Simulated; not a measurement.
input.yaml

```yaml
crystal:
  lattice:
    - [5.049319914, 0.0, 0.0]
    - [0.0, 5.049319914, 0.0]
    - [0.0, 0.0, 5.4153673779]
  atoms:
    - { symbol: Cs, position: [0.5, 0.5, 0.5] }
    - { symbol: C, position: [0.0, 0.0, 0.618901] }
    - { symbol: C, position: [0.0, 0.0, 0.381099] }
    - { symbol: Au, position: [0.0, 0.0, 0.0] }
basis:
  ecutwfc: 500
kpoints:
  mp_grid: { grid: [6, 6, 6] }
hamiltonian:
  xc: r2scan
scf:
  occupations: { method: gaussian, width: 0.02 }
output:
  forces: true
  stress: true
  eigenvalues: true
```

Run as
```bash
dft run input.yaml --threads 1 --pin off --max-ram 1331MiB --backend cpu --events-out ev --progress --plain --runs-dir out
```

Method: DFT r2SCAN, scalar-relativistic, plane waves, PAW.

From the run's log, abridged (iterations and final results):

```
SCF iter   1: F=—  HF=-19351.993254 eV  |F-HF|=—  |Δ(HF+E_count)|=         —  Δρ=5.08e-3  dr2=4.30e-2  dr2_τ=2.76e-1  ethr=1.77e-3  ⟨swp⟩=7.0  Hψ=4701  notcnv=0
SCF iter   2: F=—  HF=-19351.998768 eV  |F-HF|=—  |Δ(HF+E_count)|=   5.51e-3  Δρ=2.38e-3  dr2=7.95e-3  dr2_τ=1.27e-3  ethr=1.20e-4  ⟨swp⟩=2.3  Hψ=1893  notcnv=0
SCF iter   3: F=—  HF=-19351.996725 eV  |F-HF|=—  |Δ(HF+E_count)|=   2.04e-3  Δρ=1.02e-3  dr2=2.11e-3  dr2_τ=1.39e-4  ethr=2.21e-5  ⟨swp⟩=2.4  Hψ=1515  notcnv=0
SCF iter   4: F=—  HF=-19351.996368 eV  |F-HF|=—  |Δ(HF+E_count)|=   3.57e-4  Δρ=2.39e-4  dr2=1.62e-4  dr2_τ=4.65e-6  ethr=5.86e-6  ⟨swp⟩=2.0  Hψ=1576  notcnv=0
SCF iter   5: F=—  HF=-19351.996442 eV  |F-HF|=—  |Δ(HF+E_count)|=   7.41e-5  Δρ=1.00e-4  dr2=2.64e-5  dr2_τ=2.21e-6  ethr=4.50e-7  ⟨swp⟩=2.0  Hψ=1416  notcnv=0
SCF iter   6: F=—  HF=-19351.996449 eV  |F-HF|=—  |Δ(HF+E_count)|=   6.51e-6  Δρ=2.68e-5  dr2=2.08e-6  dr2_τ=1.34e-7  ethr=7.34e-8  ⟨swp⟩=2.0  Hψ=1399  notcnv=0
SCF iter   7: F=—  HF=-19351.996452 eV  |F-HF|=—  |Δ(HF+E_count)|=   2.78e-6  Δρ=8.39e-6  dr2=1.76e-7  dr2_τ=5.89e-9  ethr=5.79e-9  ⟨swp⟩=2.0  Hψ=1426  notcnv=0
SCF iter   8: F=-19351.996452 eV  HF=-19351.996452 eV  |F-HF|=8.79e-9  |Δ(HF+E_count)|=   2.92e-7  Δρ=1.88e-6  dr2=5.90e-9  dr2_τ=3.67e-10  ethr=2.78e-10  ⟨swp⟩=7.1  Hψ=4362  notcnv=0
SCF 1 converged in 8 iterations: F = -19351.996452 eV  dr2 = 5.90e-9
SCF converged after 8 iterations
Free energy (F): -19351.996452 eV
Harris-Foulkes:  -19351.996452 eV  (|F-HF|=8.79e-9)
Internal energy: -19351.996452 eV  (E = F + TS)
E sigma→0 (E₀):  -19351.996452 eV
Fermi energy:    3.735321 eV
--- Per-component energies (eV) ---
  E_band       = -627.894857
  E_kinetic    = 913.668777
  E_local      = -4491.505678  (includes V_loc(G=0)·N_el)
  E_nonlocal   = 156.529662
  E_hartree    = 1866.815009
  E_xc         = -470.714547
  E_vxc        = -570.683115  (∫ρ·V_xc dr)
  E_paw        = -15023.921657  (= ΣΔE_a)
  E_vpaw       = -405.754171  (= ΣTr[D̂ρ^β])
  E_aug_tail   = 0.000723  (compensation charges beyond the density's cutoff)
  E_vtau       = 36.220241  (kinetic-family band-sum trace: ∫τ·v_τ [+ j·A + Jᵃ·Aᵃ] dr)
  E_ewald      = -2302.692748
  E_core_change = -0.175992  (= ΣΔE_core)
  E_smearing   =  0.000000  (= −TS)
--- Forces (eV/Å), atoms counted from 1 ---
  atom   1  Cs     0.00000000     0.00000000     0.00000000
  atom   2  C      0.00000000     0.00000000    -2.24707205
  atom   3  C      0.00000000     0.00000000     2.24707205
  atom   4  Au     0.00000000     0.00000000     0.00000000
--- Stress (GPa, compression-positive) ---
       -1.368494       0.000000       0.000000
        0.000000      -1.368494       0.000000
        0.000000       0.000000     -12.751275
  P = ⅓ Tr σ = -5.1628 GPa (-51.628 kbar)
--- Band table (eV; the first three rows and the last of 40) ---
  k-point 0: bands = ["-103.6181", "-54.7463", "-54.2971", "-54.2971", "-18.8790", "-10.6035", "-5.4360", "-5.2408", "-5.2408", "-3.2861", "-2.2417", "-0.3663", "-0.3663", "0.2323", "0.3076", "0.6038", "1.2002", "1.2002", "7.3626", "7.5582", "8.2944", "8.8405"]
  k-point 1: bands = ["-103.6180", "-54.7463", "-54.2971", "-54.2971", "-18.8784", "-10.5598", "-5.4709", "-5.2402", "-5.2402", "-4.0516", "-1.2890", "-0.5447", "-0.5447", "0.2344", "0.3085", "0.6323", "1.5422", "1.5422", "7.5038", "7.5996", "7.8021", "7.8021"]
  k-point 2: bands = ["-103.6181", "-54.7463", "-54.2971", "-54.2971", "-18.8771", "-10.4669", "-5.5655", "-5.2390", "-5.2390", "-4.7889", "-0.7965", "-0.7965", "-0.0826", "0.2384", "0.3104", "0.6766", "2.1902", "2.1902", "6.7127", "6.7127", "7.6588", "7.6914"]
  k-point 39: bands = ["-103.6181", "-54.7463", "-54.2971", "-54.2971", "-18.8622", "-10.4149", "-5.4618", "-5.3936", "-5.3936", "-5.1569", "-0.9059", "-0.9059", "0.2655", "0.3672", "0.6701", "0.9623", "2.5113", "2.5113", "4.9266", "4.9266", "8.8429", "9.6411"]
```

The calculation finished and met its thresholds.

Spin–orbit coupling is left out, which can shift energies with elements as heavy as these.

The r2SCAN single point behind this (4 atoms in its input) took 33 s of wall time on one thread (processor not recorded). The program was a development build.
